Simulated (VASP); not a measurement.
**TiPd under changes of volume**

One of the cells (15.620 Å³/atom); the others are scaled copies at fixed shape and fractional positions:

```xyz
2
Lattice="2.8334 0.0000 0.0000 0.0000 2.8334 0.0000 0.0000 0.0000 3.8914" Properties=species:S:1:pos:R:3 pbc="T T T"
Pd    1.4167    1.4167    1.9457
Ti    0.0000    0.0000    0.0000
```

The cell comes from a database or a generator and needn't be the stable form of this composition.

* Program: VASP 6.6.1
* Functional: PBE
* Potentials or basis: VASP PAW PBE potentials, release 64 (Pd, Ti_sv)
* Cutoff: 520 eV
* k mesh: 9 × 9 × 7
* Occupations: fermi-dirac, width 0.05 eV
* Spin: no spin polarisation

| volume (Å³/atom) | energy over the lowest point (meV/atom) | pressure (GPa) |
| --- | --- | --- |
| 14.395 | 51.58 | 14.9 |
| 14.701 | 27.44 | 10.4 |
| 15.007 | 11.33 | 6.5 |
| 15.620 | 0.00 | -0.3 |
| 15.926 | ? | ? |
| 16.232 | 11.88 | -5.7 |

Task: What does the run at 15.926 Å³/atom give?

Result: Energy over the lowest point 3.35 meV/atom; pressure -3.2 GPa.

Worked out: A Birch-Murnaghan fit of order 3 (a polynomial in V^(-2/3)) to the other rows has its minimum at 15.59 Å³/atom with B0 = V·E''(V) = 156 GPa and B' = 4.6 at fixed shape and positions, which overstates the stiffness. It gives 3.35 meV/atom at 15.926 Å³/atom, against the run's 3.35, and -dE/dV = -3.2 GPa, against -3.2.

Energies are extrapolated to zero smearing.

Timing: 4 timed runs behind this (PBE equation of state; inputs of 2 atoms) took 17 to 20 s of wall time each, on one MPI rank of Intel Xeon Platinum 8488C (Sapphire Rapids). Launch command: `mpirun -np 1 vasp_std > vasp.out`. The hosts were shared with other jobs, which can slow a run.
